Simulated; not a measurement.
Runs of the program on TiSi. Symmetry: Amm2, No. 38, orthorhombic system. The conventional cell has a = 3.799 Å, b = 3.613 Å, c = 4.279 Å, α = 90.00°, β = 90.00°, γ = 90.00°. Around Ti (site symmetry mm2) lie 8 Si at 2.62 to 2.90 Å and 4 Ti at 2.80 Å. Si (site symmetry mm2) is surrounded by 8 Ti at 2.62 to 2.90 Å and 4 Si at 2.80 Å. The cell comes from a database or a generator and needn't be the stable form of this composition.

```tsv
task	potentials or basis	k mesh	cutoff (eV)	smearing	basis error allowed	mesh quality	gap on the mesh (eV)	pressure (GPa)	largest force (eV/Å)
elastic constants	all-electron LAPW, scalar-relativistic	5 × 8 × 8	251	fermi-dirac 0.05 eV	0.001 eV/atom	coarse	none	-4.4	-
single point	all-electron LAPW, scalar-relativistic	4 × 6 × 6	237	fermi-dirac 0.03 eV	0.001 eV/atom	coarse	none	(a)	0.04
phonons	all-electron LAPW, scalar-relativistic	7 × 10 × 10	251	fermi-dirac 0.05 eV	0.001 eV/atom	not flagged	none	-	0.04
density of states	all-electron PAW datasets made for the crystal	7 × 10 × 10	260	fermi-dirac 0.05 eV	-	not flagged	none	-4.5	0.04
```

Alike in all rows: level PBEsol; no spin polarisation; cell as given.

Fill in the values left out.

(a) -4.6.

Caveats: some runs use coarse meshes; the k mesh is thin for a metal, which can move the energy by tens of meV per atom (some runs); a metal's response needs a denser mesh (some runs); the cell is more than 3 GPa from zero pressure, which shifts response properties (some runs); the elastic tensor has a negative eigenvalue, so either the cell is unstable as it stands or the mesh is too thin (some runs); the program warned that the printed levels may be off, so bands, gaps and densities of states are rough (some runs).

A gap of «none» marks a metal or a gap under the smearing width.

The runs don't all hold the same shells in valence.

Time and hardware: 4 timed runs behind this needed 4.2 s to 2.5 min of wall time each, on one thread of Intel Xeon 6975P-C (Granite Rapids). Of these: PBEsol single point (2 atoms), 4.2 s; PBEsol phonon run, 1.7 min; PBEsol elastic-constant run (2 atoms), 2.5 min. Launch command: `dft run input.yaml --threads 1 --pin off --max-ram 3072MiB --backend cpu --events-out ev --progress --plain --runs-dir out`. Each time covers all that its run computed. The hosts were shared, and the program was a development build.
